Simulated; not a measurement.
Wanted: the native input for a run.

* Task: elastic constants
* Functional: PBE
* Potentials or basis: built-in PAW
* Cutoff: 420 eV (not typed: the program's choice for these potentials)
* k mesh: 7 × 7 × 7
* Occupations: fixed
* Spin: no spin polarisation
* Atoms under strain: relaxed

ZrO2:

```xyz
3
Lattice="0.0000 2.5451 2.5451 2.5451 0.0000 2.5451 2.5451 2.5451 0.0000" Properties=species:S:1:pos:R:3 pbc="T T T"
Zr    0.0000    0.0000    0.0000
O     3.8176    3.8176    3.8176
O     1.2725    1.2725    1.2725
```

Measurements of this composition are mostly on another form, of space group No. 14.

These files were run (other wordings do the same):

input.yaml

```yaml
crystal:
  lattice:
    - [0.0, 2.5450727058, 2.5450727058]
    - [2.5450727058, 0.0, 2.5450727058]
    - [2.5450727058, 2.5450727058, 0.0]
  atoms:
    - { symbol: Zr, position: [0.0, 0.0, 0.0] }
    - { symbol: O, position: [0.75, 0.75, 0.75] }
    - { symbol: O, position: [0.25, 0.25, 0.25] }
hamiltonian:
  xc: pbe
  pseudopotentials: { kind: paw }
kpoints:
  mp_grid: { grid: [7, 7, 7] }
scf:
  occupations: { method: fixed }
output:
  forces: true
  stress: true
elastic:
  mode: relaxed_ion
  stencil: two_point
```

Potentials or basis: built-in PAW.

Launch:

```console
$ dft run input.yaml --threads 2 --pin off --max-ram 5632MiB --backend cpu --events-out ev --progress --plain --runs-dir out
```

Results of the run:

- Pressure: 3.7 GPa
- Band gap on the k mesh: 3.45 eV, indirect (least direct gap 3.89 eV)
- Elastic constants C11, C12, C44: 541, 107, 64 GPa
- Voigt bulk modulus: 252 GPa

Caveat: the cell is more than 3 GPa from zero pressure, which shifts response properties; odd divisions of the mesh miss points on the zone boundary, where band edges often lie, so the gap on the mesh can be too wide; the pressure holds a Pulay correction of +0.7 GPa for the finite cutoff.

It took 8.7 s on 2 threads of Arm Neoverse V1, on a shared host, peak memory 0.34 GiB.
